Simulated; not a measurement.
**Ba: the effect of target pressure**

Ba:

```
Ba
1.0
     4.31161    0.00000    0.00000
    -2.15581    3.73397    0.00000
     0.00000    0.00000    3.91341
Ba
1
Direct
  0.00000 0.00000 0.00000
```

This isn't the form of Ba at room conditions, which is bcc.

Alike in all runs:

* Program: an electronic-structure code
* Task: relaxation of cell and atoms
* Functional: PBEsol
* Potentials or basis: built-in PAW
* Cutoff: 420 eV (not typed: the program's choice for these potentials)
* k mesh: 7 × 7 × 7
* Occupations: fermi-dirac, width 0.05 eV
* Spin: no spin polarisation

Each run relaxes the cell or the atoms first.

| target pressure | relaxed volume (Å³/atom) |
| --- | --- |
| 0 GPa | 55.59 |
| 2 GPa | ? |
| 5 GPa | 37.86 |
| 10 GPa | 31.97 |
| 20 GPa | 26.57 |
| 30 GPa | 24.26 |

Question: What does the run with target pressure 2 GPa give?

Answer: Relaxed volume 46.67 Å³/atom.

Worked out: A parabola through the other rows of the relaxed volume, of slope -2.37 Å³/atom per GPa there, gives 48.10 Å³/atom, against the run's 46.67.

Caveats: the plane-wave basis is chosen anew once the cell has moved, so the energies of steps on either side of that aren't comparable; the PAW data sets come from PBE, with cores solved anew for the run's functional, which leaves a small shift of forces and pressure; the volume moved by over 15 % (some runs).

Run times: 6 timed runs behind this (PBEsol cell relaxation) took 3.5 to 7.4 s of wall time each (median 5.9 s), on 2 threads of Arm Neoverse V2. Launch command: `dft run input.yaml --threads 2 --pin off --max-ram 5632MiB --backend cpu --events-out ev --progress --plain --runs-dir out`. The hosts were shared with other jobs. The program was a development build.
